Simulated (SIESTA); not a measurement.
**MgSc under changes of volume**

One of the cells (23.724 Å³/atom); the others are scaled copies at fixed shape and fractional positions:

```
Sc Mg
1.0
     3.62027    0.00000    0.00000
     0.00000    3.62027    0.00000
     0.00000    0.00000    3.62027
Sc Mg
1 1
Direct
  0.50000 0.50000 0.50000
  0.00000 0.00000 0.00000
```

The cell comes from a database or a generator and needn't be the stable form of this composition.

| Quantity | Value |
| --- | --- |
| Program | SIESTA 5.4.2 |
| Functional | PBE |
| Potentials or basis | PseudoDojo 0.4 standard (PBE files) |
| Basis | DZP (energy shift 0.002 Ry; radii capped at 9.5 bohr) |
| Grid cutoff | 800 Ry |
| Energy shift | 0.002 Ry |
| k mesh | 7 × 7 × 7 |
| Occupations | fermi-dirac, width 0.05 eV |
| Spin | no spin polarisation |

```tsv
volume (Å³/atom)	energy over the lowest point (meV/atom)	pressure (GPa)
21.864	21.56	4.2
22.329	?	?
22.794	4.80	1.9
23.724	0.00	0.0
24.189	1.50	-0.9
24.655	5.31	-1.6
```

Question: What does the run at 22.329 Å³/atom give?

Answer: Energy over the lowest point 11.58 meV/atom; pressure 3.0 GPa.

Worked out: A Birch-Murnaghan fit of order 3 (a polynomial in V^(-2/3)) to the other rows has its minimum at 23.68 Å³/atom with B0 = V·E''(V) = 45 GPa and B' = 3.3. It gives 11.55 meV/atom at 22.329 Å³/atom, against the run's 11.58, and -dE/dV = 2.9 GPa, against 3.0.

Energies are extrapolated to zero smearing.

Caveats: semicore shells carry a single zeta, which can move pressures by several GPa and volumes by a few percent; the basis of atomic orbitals isn't converged, which shifts pressures, moduli and gaps.

Cost: 6 timed runs behind this (PBE single point; inputs of 2 atoms) took 46 to 54 s of wall time each (median 48 s), on one thread of Arm Neoverse V1. Launch command of the longest: `siesta < MgSc.fdf > MgSc.out 2>&1`. The hosts were shared with other jobs.
